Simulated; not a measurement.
Molecular dynamics on a 2×2×2 supercell (16 atoms) of CsBr (Pm-3m), relaxed with r2SCAN. Forces come from r2SCAN: a Langevin thermostat at fixed volume, 800 K, steps of 1.5 fs. Computed, non-magnetic; the trajectory is short and the cell small, so nothing here is a converged average.

```yaml
crystal:
  lattice:
    - [8.6392009876, 0.0, 0.0]
    - [0.0, 8.6392009876, 0.0]
    - [0.0, 0.0, 8.6392009876]
  atoms:
    - { symbol: Cs, position: [0.0, 0.0, 0.0] }
    - { symbol: Br, position: [0.25, 0.25, 0.25] }
    - { symbol: Cs, position: [0.0, 0.0, 0.5] }
    - { symbol: Br, position: [0.25, 0.25, 0.75] }
    - { symbol: Cs, position: [0.0, 0.5, 0.0] }
    - { symbol: Br, position: [0.25, 0.75, 0.25] }
    - { symbol: Cs, position: [0.0, 0.5, 0.5] }
    - { symbol: Br, position: [0.25, 0.75, 0.75] }
    - { symbol: Cs, position: [0.5, 0.0, 0.0] }
    - { symbol: Br, position: [0.75, 0.25, 0.25] }
    - { symbol: Cs, position: [0.5, 0.0, 0.5] }
    - { symbol: Br, position: [0.75, 0.25, 0.75] }
    - { symbol: Cs, position: [0.5, 0.5, 0.0] }
    - { symbol: Br, position: [0.75, 0.75, 0.25] }
    - { symbol: Cs, position: [0.5, 0.5, 0.5] }
    - { symbol: Br, position: [0.75, 0.75, 0.75] }
kpoints:
  mp_grid: { grid: [2, 2, 2] }
hamiltonian:
  xc: r2scan
scf:
  occupations: { method: fermi_dirac, width: 0.069 }
md:
  ensemble: nvt_langevin
  temperature: 800
  timestep: 1.5
  n_steps: 30
  initial_velocities: maxwell_boltzmann
  seed: 1477
```

Run as `dft run input.yaml --threads 4 --pin off --max-ram 3686MiB --backend cpu --events-out ev --progress --plain --runs-dir out`. It ended after 7.6 min on 4 threads of Arm Neoverse N1, on a shared host, load about 0.9 per core; peak host memory 3 GiB.

| step | t (fs) | T (K) | free energy F from step 0 (meV/atom) | kinetic energy (meV/atom) | largest force (eV/Å) |
| --- | --- | --- | --- | --- | --- |
| 0 | 0 | 750 | 0.0 | 96.9 | 0.00 |
| 1 | 1.5 | 766 | 0.0 | 99.0 | 0.02 |
| 2 | 3 | 796 | 0.1 | 102.9 | 0.03 |
| 3 | 4.5 | 860 | 0.3 | 111.1 | 0.05 |
| 4 | 6 | 905 | 0.6 | 117.0 | 0.07 |
| 5 | 7.5 | 898 | 1.0 | 116.1 | 0.08 |
| 6 | 9 | 895 | 1.4 | 115.7 | 0.10 |
| 7 | 10.5 | 854 | 1.9 | 110.4 | 0.12 |
| 8 | 12 | 892 | 2.4 | 115.3 | 0.13 |
| 9 | 13.5 | 858 | 3.0 | 110.9 | 0.15 |
| 10 | 15 | 826 | 3.7 | 106.8 | 0.16 |
| 11 | 16.5 | 792 | 4.4 | 102.3 | 0.18 |
| 12 | 18 | 846 | 5.2 | 109.4 | 0.20 |
| 13 | 19.5 | 876 | 6.0 | 113.3 | 0.21 |
| 14 | 21 | 874 | 6.9 | 113.0 | 0.23 |
| 15 | 22.5 | 848 | 7.8 | 109.6 | 0.24 |
| 16 | 24 | 810 | 8.8 | 104.7 | 0.26 |
| 17 | 25.5 | 808 | 9.8 | 104.5 | 0.27 |
| 18 | 27 | 808 | 10.8 | 104.4 | 0.29 |
| 19 | 28.5 | 771 | 11.9 | 99.6 | 0.30 |

The temperature goes from 750 K to 771 K in 28.5 fs. By the last step the atoms have moved 0.12 Å in the root mean square, the drift of the whole cell taken out, 0.18 Å at most. The job's limit cut the run after 19 of 30 steps.

Positions (Å) and forces (eV/Å) at step 19:
```
Cs   0.036   0.092  -0.005    -0.029  -0.217  -0.046
Br   2.313   2.084   2.195    -0.142   0.123  -0.057
Cs  -0.082   0.050   4.303     0.112  -0.159   0.016
Br   2.007   2.193   6.442     0.287  -0.010   0.021
Cs   0.090   4.204   0.077    -0.084   0.220  -0.189
Br   2.062   6.517   2.210     0.244  -0.021  -0.097
Cs   0.060   4.286   4.154    -0.104   0.098   0.241
Br   2.129   6.483   6.463     0.119   0.004   0.050
Cs   4.311   0.103   0.002     0.070  -0.188  -0.102
Br   6.522   2.166   2.129    -0.077   0.025  -0.005
Cs   4.317   0.058   4.342     0.020  -0.201   0.043
Br   6.541   2.097   6.391    -0.186   0.151   0.134
Cs   4.339   4.363   0.096     0.045   0.088  -0.159
Br   6.601   6.522   2.073    -0.227  -0.036   0.064
Cs   4.286   4.282   4.329     0.108   0.144   0.090
Br   6.602   6.435   6.473    -0.155  -0.020  -0.004
```
